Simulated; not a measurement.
Runs of the program on ZrO2. The typed cell holds 9 atoms: a = 5.421 Å, b = 5.426 Å, c = 5.743 Å, α = 107.33°, β = 107.32°, γ = 110.93°. The cell comes from a database or a generator and needn't be the stable form of this composition.

```csv
task,level,cell,smearing,gap on the mesh (eV),pressure (GPa),relaxed volume (Å³/atom),largest force (eV/Å)
relaxation of cell and atoms,BLYP,relaxed,fermi-dirac 0.05 eV,(a),0.0,(c),0.01
relaxation of cell and atoms,RPBE,relaxed,fermi-dirac 0.05 eV,4.02,0.0,15.44,0.01
relaxation of cell and atoms,PBE,relaxed,fermi-dirac 0.05 eV,4.03,0.0,15.13,-
single point,PBE,as given,gaussian 0.015 eV,(b),2.4,-,0.16
relaxation of cell and atoms,BLYP+D4,relaxed,fermi-dirac 0.05 eV,3.99,0.0,15.08,-
relaxation of cell and atoms,revPBE,relaxed,fermi-dirac 0.05 eV,4.02,0.0,15.36,0.01
```

Alike in all rows: potentials or basis built-in PAW; no spin polarisation; k mesh 6 × 6 × 6; cutoff (eV) 420.

Q: Fill in the values left out.

A: (a) 3.97; (b) 4.07; (c) 15.55.

Caveats: the plane-wave basis is chosen anew once the cell has moved, so the energies of steps on either side of that aren't comparable (some runs); the PAW data sets come from PBE, with cores solved anew for the run's functional, which leaves a small shift of forces and pressure (some runs).

A k mesh can miss the band edges, and the runs leave out spin-orbit coupling on Zr.

Wall times with 9 atoms in the input: PBE single point, 9.8 s; BLYP+D4 cell relaxation, 84 s; RPBE cell relaxation, 94 s; BLYP cell relaxation, 94 s; PBE cell relaxation, 97 s; revPBE cell relaxation, 1.7 min. They ran on 4 threads of Arm Neoverse V1. Each time covers all that its run computed. The hosts were shared, and the program was a development build.
